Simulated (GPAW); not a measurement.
Crystal: Hf.

```
CELL_PARAMETERS angstrom
3.19670 0.00000 0.00000
-1.59835 2.76842 0.00000
0.00000 0.00000 5.05780
ATOMIC_POSITIONS crystal
Hf 0.66667 0.33333 0.75000
Hf 0.33333 0.66667 0.25000
```

* Program: GPAW 26.7.0
* Task: relaxation of cell and atoms
* Functional: PBEsol
* Dispersion: D3(BJ)+ATM
* Potentials or basis: PAW data sets generated in the run's folder for this functional
* Cutoff: 600 eV
* Basis: pw
* k mesh: 8 × 8 × 5
* Occupations: fermi-dirac, width 0.05 eV
* Spin: no spin polarisation

At the start: pressure -6.5 GPa; volume 22.38 Å³/atom.

Task: Where does the relaxation end?

Result: Over 5 steps the energy falls by 26.4 meV/atom and the volume is 21.11 Å³/atom (-5.7 %); space group P6_3/mmc (No. 194, to 0.05 Å).

Step by step:
```
step  energy change (eV)  largest force (eV/Å)  pressure (GPa)  volume (Å³)
   1              0.0000                0.0000           -6.48        44.76
   2             -0.0291                0.0000           -4.49        43.90
   3             -0.0527                0.0000            0.22        42.13
   4             -0.0528                0.0000           -0.01        42.21
   5             -0.0528                0.0000           -0.02        42.22
```

Final structure:
```
Hf
1.0
     3.13512    0.00000    0.00000
    -1.56756    2.71510    0.00000
     0.00000    0.00000    4.95940
Hf
2
Direct
  0.66667 0.33333 0.75000
  0.33333 0.66667 0.25000
```

Caveat: the real-space grid changes only in steps as the cell moves; pairwise dispersion overbinds metals, which lowers pressure and volume.

The GPAW run behind this (2 atoms in its input) took 1.7 min of wall time on one thread of Arm Neoverse V1. The host was shared with other jobs.
